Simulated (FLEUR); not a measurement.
# ZrC (Fm-3m) in FLEUR: a series of runs

Aim: see how the results for ZrC move with the level of theory and the settings. Levels: RPBE, revPBE, LDA+U, Wu-Cohen GGA, PBEsol+U. Tasks: band structure, single point, density of states.

Everything below comes from runs of FLEUR MaX-R8.1 (later development tree). Logs are shortened: lines on timing, memory, paths and dates and some standing lists are left out, and cuts for length are marked.

### Step 1. The structure

The structure is cubic, space group Fm-3m (No. 225). Conventional cell: a = 4.730 Å, b = 4.730 Å, c = 4.730 Å, α = 90.00°, β = 90.00°, γ = 90.00°. Zr (site symmetry m-3m) has 6 C at 2.37 Å as nearest neighbours. C (site symmetry m-3m) is surrounded by 6 Zr at 2.37 Å.

### Step 2. Band structure, RPBE, spin-orbit coupling, no magnetisation

inp.xml reads:

```xml
<?xml version="1.0" encoding="UTF-8" standalone="no"?>
<fleurInput fleurInputVersion="0.39">
   <comment>
      ZrC                                                                                                 
   </comment>
   <calculationSetup>
      <cutoffs Kmax="4.42" Gmax="13.7" GmaxXC="13.7" numbands="all"/>
      <scfLoop itmax="60" minDistance="0.00001" maxIterBroyd="15" imix="Anderson" alpha="0.05" precondParam="0.0" spinf="2.0" sdNocoIR="T"/>
      <coreElectrons ctail="T" frcor="F" kcrel="0" coretail_lmax="0"/>
      <xcFunctional name="Rpbe" relativisticCorrections="F"/>
      <magnetism jspins="1"/>
      <soc l_soc="T" theta="0.0" phi="0.0" spav="F"/>
      <expertModes spex="0" secvar="F"/>
      <geometryOptimization l_f="F" forcealpha="1.0" forcemix="BFGS" epsdisp="0.00001" epsforce="0.00001"/>
      <ldaU l_linMix="F" mixParam="0.05" spinf="1.0"/>
   </calculationSetup>
   <cell>
      <bzIntegration valenceElectrons="16.0" mode="hist" fermiSmearingEnergy="0.00183747">
         <kPointListSelection listName="default-1"/>
         <!-- k-points included here -->
         <xi:include xmlns:xi="http://www.w3.org/2001/XInclude" href="kpts.xml"> </xi:include>
      </bzIntegration>
      <!-- symmetry operations included here -->
      <xi:include xmlns:xi="http://www.w3.org/2001/XInclude" href="sym.xml"> </xi:include>
      <bulkLattice scale="1.0">
         <bravaisMatrix>
            <row-1>    0.0000000000000000     4.4692022846790005     4.4692022846790005</row-1>
[... 31 lines left out ...]
         <energyParameters s="2" p="2" d="3" f="4"/>
         <lo type="SCLO" l="0" n="2" eDeriv="2"/>
         <lo type="SCLO" l="1" n="2" eDeriv="2"/>
         <lo type="SCLO" l="2" n="3" eDeriv="2"/>
      </species>
   </atomSpecies>
   <atomGroups>
      <atomGroup species="Zirconium (Zr)">
         <relPos label="                   1">1.000/2.000 1.000/2.000 1.000/2.000</relPos>
         <force calculate="T" relaxXYZ="TTT"/>
      </atomGroup>
      <atomGroup species="Carbon (C)">
         <relPos label="                   2">.0000000000 .0000000000 .0000000000</relPos>
         <force calculate="T" relaxXYZ="TTT"/>
      </atomGroup>
   </atomGroups>
   <output dos="F" band="F" slice="F">
      <checks vchk="F" cdinf="F"/>
      <bandDOS minEnergy="-.5*Htr" maxEnergy="0.5*Htr" sigma="0.015" storeEVData="T"/>
      <vacuumDOS vacdos="F" integ="F" star="F" nstars="0" locx1="0.0" locy1="0.0" locx2="0.0" locy2="0.0" nstm="0" tworkf="0.0"/>
      <unfoldingBand unfoldBand="F" supercellX="1" supercellY="1" supercellZ="1"/>
      <plotting iplot="0" polar="F">
         <plot TwoD="T" vec1="  1.0  0.0  0.0" vec2="  0.0  1.0  0.0" vec3="  0.0  0.0  1.0" zero="  0.0  0.0  0.0" file="plot"/>
      </plotting>
      <chargeDensitySlicing numkpt="0" minEigenval="0.0" maxEigenval="0.0" nnne="0" pallst="F"/>
      <specialOutput eonly="F"/>
      <moessbauerParams electricFieldGradient="T" isomerShift="T" coreHyperfine="T" valenceHyperfine="T"/>
      <magneticCircularDichroism mcd="F" energyLo="-10.0" energyUp="0.0"/>
   </output>
  <!-- We include the file relax.xml here to enable relaxations (see documentation) -->
  <xi:include xmlns:xi="http://www.w3.org/2001/XInclude" href="relax.xml"> <xi:fallback/> </xi:include>
</fleurInput>
```

crystal.txt reads:

```
ZrC
&input cartesian=F /
0.0000000000  2.3650000000  2.3650000000
2.3650000000  0.0000000000  2.3650000000
2.3650000000  2.3650000000  0.0000000000
1.8897261246
1.0 1.0 1.0

2
40 0.5000000000  0.5000000000  0.5000000000
6 0.0000000000  0.0000000000  0.0000000000

&soc 0.0 0.0 /
&kpt div1=8 div2=8 div3=8 gamma=T /
```

inp.xml (bands) reads:

```
<?xml version="1.0" encoding="UTF-8" standalone="no"?>
<fleurInput fleurInputVersion="0.39">
   <comment>
      ZrC                                                                                                 
   </comment>
   <calculationSetup>
      <cutoffs Kmax="4.42" Gmax="13.7" GmaxXC="13.7" numbands="all"/>
      <scfLoop itmax="60" minDistance="0.00001" maxIterBroyd="15" imix="Anderson" alpha="0.05" precondParam="0.0" spinf="2.0" sdNocoIR="T"/>
      <coreElectrons ctail="T" frcor="F" kcrel="0" coretail_lmax="0"/>
      <xcFunctional name="Rpbe" relativisticCorrections="F"/>
      <magnetism jspins="1"/>
      <soc l_soc="T" theta="0.0" phi="0.0" spav="F"/>
      <expertModes spex="0" secvar="F"/>
      <geometryOptimization l_f="F" forcealpha="1.0" forcemix="BFGS" epsdisp="0.00001" epsforce="0.00001"/>
      <ldaU l_linMix="F" mixParam="0.05" spinf="1.0"/>
   </calculationSetup>
   <cell>
      <bzIntegration valenceElectrons="16.0" mode="hist" fermiSmearingEnergy="0.00183747">
         <kPointListSelection listName="path-1"/>
         <!-- k-points included here -->
         <xi:include xmlns:xi="http://www.w3.org/2001/XInclude" href="kpts.xml"> </xi:include>
      </bzIntegration>
      <!-- symmetry operations included here -->
      <xi:include xmlns:xi="http://www.w3.org/2001/XInclude" href="sym.xml"> </xi:include>
      <bulkLattice scale="1.0">
[... 31 lines left out ...]
            <stateOccupation state="(2p3/2)" spinUp="0.666667" spinDown="0.666667"/>
         </electronConfig>
         <energyParameters s="2" p="2" d="3" f="4"/>
         <lo type="SCLO" l="0" n="2" eDeriv="2"/>
         <lo type="SCLO" l="1" n="2" eDeriv="2"/>
         <lo type="SCLO" l="2" n="3" eDeriv="2"/>
      </species>
   </atomSpecies>
   <atomGroups>
      <atomGroup species="Zirconium (Zr)">
         <relPos label="                   1">1.000/2.000 1.000/2.000 1.000/2.000</relPos>
         <force calculate="T" relaxXYZ="TTT"/>
      </atomGroup>
      <atomGroup species="Carbon (C)">
         <relPos label="                   2">.0000000000 .0000000000 .0000000000</relPos>
         <force calculate="T" relaxXYZ="TTT"/>
      </atomGroup>
   </atomGroups>
   <output dos="F" band="T" slice="F">
      <checks vchk="F" cdinf="F"/>
      <bandDOS minEnergy="-.5*Htr" maxEnergy="0.5*Htr" sigma="0.015" storeEVData="T"/>
      <vacuumDOS vacdos="F" integ="F" star="F" nstars="0" locx1="0.0" locy1="0.0" locx2="0.0" locy2="0.0" nstm="0" tworkf="0.0"/>
      <unfoldingBand unfoldBand="F" supercellX="1" supercellY="1" supercellZ="1"/>
      <plotting iplot="0" polar="F">
         <plot TwoD="T" vec1="  1.0  0.0  0.0" vec2="  0.0  1.0  0.0" vec3="  0.0  0.0  1.0" zero="  0.0  0.0  0.0" file="plot"/>
      </plotting>
      <chargeDensitySlicing numkpt="0" minEigenval="0.0" maxEigenval="0.0" nnne="0" pallst="F"/>
      <specialOutput eonly="F"/>
      <moessbauerParams electricFieldGradient="T" isomerShift="T" coreHyperfine="T" valenceHyperfine="T"/>
      <magneticCircularDichroism mcd="F" energyLo="-10.0" energyUp="0.0"/>
   </output>
  <!-- We include the file relax.xml here to enable relaxations (see documentation) -->
  <xi:include xmlns:xi="http://www.w3.org/2001/XInclude" href="relax.xml"> <xi:fallback/> </xi:include>
</fleurInput>
```

Potentials or basis: all-electron, FLAPW.

Run with:

```
$ inpgen -f crystal.txt -profile fastHighL
$ # inp.xml edited to the form shown
$ fleur_MPI
$ fleur_MPI   # second run, on inp.xml (bands)
```

What it wrote:

```text
Welcome to FLEUR        (www.flapw.de)
      MaX-Release 8.1          (www.max-centre.eu)

 ========== k-point set info ==========
 Selected k-point list: default-1
 k-point list type: mesh
 8 x 8 x 8
 Number of k points: 78

 ------------Calculation Setup---------------------------
 Number of MPI-tasks      :            1
 Number of PE/node        :            1
 Number of OMP-threads    :            1
 Most efficient MPI parallelization for:
           1           2           3           6          13          26          39          78
 Additional eigenvalue parallelization possible
 Number of basis functions:          343
 Approximate size of matrices (H+S) per k-point:         0.002 GB
 --------------------------------------------------------
Nuclear radius smaller than smallest radial mesh point for atom type 2 -- skipping its core isomer shift
Nuclear radius smaller than smallest radial mesh point for atom type 2 -- skipping its isomer shift
 Iteration:     1   Distance:      21.44817277 me/bohr^3
Nuclear radius smaller than smallest radial mesh point for atom type 2 -- skipping its core isomer shift
Nuclear radius smaller than smallest radial mesh point for atom type 2 -- skipping its isomer shift
 Iteration:     2   Distance:      17.70700167 me/bohr^3
Nuclear radius smaller than smallest radial mesh point for atom type 2 -- skipping its core isomer shift
Nuclear radius smaller than smallest radial mesh point for atom type 2 -- skipping its isomer shift
 Iteration:     3   Distance:       5.85646751 me/bohr^3
Nuclear radius smaller than smallest radial mesh point for atom type 2 -- skipping its core isomer shift
Nuclear radius smaller than smallest radial mesh point for atom type 2 -- skipping its isomer shift
 Iteration:     4   Distance:       4.62006430 me/bohr^3
Nuclear radius smaller than smallest radial mesh point for atom type 2 -- skipping its core isomer shift
Nuclear radius smaller than smallest radial mesh point for atom type 2 -- skipping its isomer shift
 Iteration:     5   Distance:       0.83244975 me/bohr^3
Nuclear radius smaller than smallest radial mesh point for atom type 2 -- skipping its core isomer shift
Nuclear radius smaller than smallest radial mesh point for atom type 2 -- skipping its isomer shift
 Iteration:     6   Distance:       0.23012205 me/bohr^3
Nuclear radius smaller than smallest radial mesh point for atom type 2 -- skipping its core isomer shift
Nuclear radius smaller than smallest radial mesh point for atom type 2 -- skipping its isomer shift
 Iteration:     7   Distance:       0.15950455 me/bohr^3
Nuclear radius smaller than smallest radial mesh point for atom type 2 -- skipping its core isomer shift
Nuclear radius smaller than smallest radial mesh point for atom type 2 -- skipping its isomer shift
 Iteration:     8   Distance:       0.01960056 me/bohr^3
Nuclear radius smaller than smallest radial mesh point for atom type 2 -- skipping its core isomer shift
Nuclear radius smaller than smallest radial mesh point for atom type 2 -- skipping its isomer shift
 Iteration:     9   Distance:       0.01672815 me/bohr^3
Nuclear radius smaller than smallest radial mesh point for atom type 2 -- skipping its core isomer shift
Nuclear radius smaller than smallest radial mesh point for atom type 2 -- skipping its isomer shift
 Iteration:    10   Distance:       0.00298991 me/bohr^3
Nuclear radius smaller than smallest radial mesh point for atom type 2 -- skipping its core isomer shift
Nuclear radius smaller than smallest radial mesh point for atom type 2 -- skipping its isomer shift
 Iteration:    11   Distance:       0.00225789 me/bohr^3
Nuclear radius smaller than smallest radial mesh point for atom type 2 -- skipping its core isomer shift
Nuclear radius smaller than smallest radial mesh point for atom type 2 -- skipping its isomer shift
 Iteration:    12   Distance:       0.00015699 me/bohr^3
Nuclear radius smaller than smallest radial mesh point for atom type 2 -- skipping its core isomer shift
Nuclear radius smaller than smallest radial mesh point for atom type 2 -- skipping its isomer shift
 Iteration:    13   Distance:       0.00001836 me/bohr^3
Nuclear radius smaller than smallest radial mesh point for atom type 2 -- skipping its core isomer shift
Nuclear radius smaller than smallest radial mesh point for atom type 2 -- skipping its isomer shift
 Iteration:    14   Distance:       0.00001396 me/bohr^3
Nuclear radius smaller than smallest radial mesh point for atom type 2 -- skipping its core isomer shift
Nuclear radius smaller than smallest radial mesh point for atom type 2 -- skipping its isomer shift
 Iteration:    15   Distance:       0.00000050 me/bohr^3

 ********************************************************************
 Run finished successfully
 Stop message:
   all done
 ********************************************************************
```

Wall time 19 min (1 thread of Intel Xeon 6975P-C (Granite Rapids), shared host); peak memory 0.37 GiB.

Results:

| Quantity | Value |
| --- | --- |
| Free energy | -98986.3703 eV |
| Band gap along the path | none (metal or under the smearing width) |
| Valence electrons inside the program's atomic spheres | Zr 9.80; C 2.75 (radii Zr 2.51, C 1.63 bohr) |

Levels at the corners of the path, in eV from the Fermi level:
```csv
point,band 14,band 15,band 16,band 17,band 18,band 19
Γ,0.98,0.98,0.98,1.19,1.19,1.19
X,-1.58,0.01,0.01,0.12,0.12,4.39
W,-2.36,-2.22,-2.22,3.32,3.32,3.34
K,-2.26,-1.52,-1.52,1.58,1.58,4.89
Γ,0.98,0.98,0.98,1.19,1.19,1.19
L,-2.84,-2.82,-2.82,4.51,4.51,4.52
U,-2.26,-1.52,-1.52,1.58,1.58,4.89
W,-2.36,-2.22,-2.22,3.32,3.32,3.34
L,-2.84,-2.82,-2.82,4.51,4.51,4.52
K,-2.26,-1.52,-1.52,1.58,1.58,4.89
U,-2.26,-1.52,-1.52,1.58,1.58,4.89
X,-1.58,0.01,0.01,0.12,0.12,4.39
```

Core levels (eV from the Fermi level):
| atom | levels |
| --- | --- |
| 1 Zr | 1s1/2 -17811.5, 2s1/2 -2461.5, 2p1/2 -2251.7, 2p3/2 -2165.9, 3s1/2 -398.1, 3p1/2 -320.1, 3p3/2 -306.4, 3d3/2 -169.2, 3d5/2 -166.7 |
| 2 C | 1s1/2 -264.5 |

(Part 1 of 4 ends here.)
